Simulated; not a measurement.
The system is TiPd.

```
Pd Ti
1.0
     3.18000    0.00000    0.00000
     0.00000    3.18000    0.00000
     0.00000    0.00000    3.18000
Pd Ti
1 1
Cartesian
  0.0000 0.0000 0.0000
  1.5900 1.5900 1.5900
```

Base run:

```yaml
Program: an electronic-structure code
Functional: RPBE
Potentials_or_basis: built-in PAW
Cutoff: "420 eV (not typed: the program's choice for these potentials)"
k_mesh: 8 × 8 × 8
Occupations: fermi-dirac, width 0.05 eV
Spin: no spin polarisation
```

Its results: band gap on the k mesh none (metal or under the smearing width); pressure 3.3 GPa.

**Question.** The run is repeated on the same cell with these changes: functional from RPBE to r2SCAN; cutoff from 420 eV (not typed: the program's choice for these potentials) to 500 eV (not typed: the program's choice for these potentials). What comes out?

**Answer.** Band gap on the k mesh none (metal or under the smearing width); pressure -3.5 GPa.

Caveats: the PAW data sets come from PBE, with cores solved anew for the run's functional, which leaves a small shift of forces and pressure.

Wall time of the runs with 2 atoms in the input: RPBE band structure, 0.59 s; r2SCAN band structure, 1.2 s. They ran on 2 threads of AMD EPYC 9R45 (Zen 5). The times give a sense of scale, and aren't a controlled comparison. The hosts were shared, so the times are rough. The program was a development build.
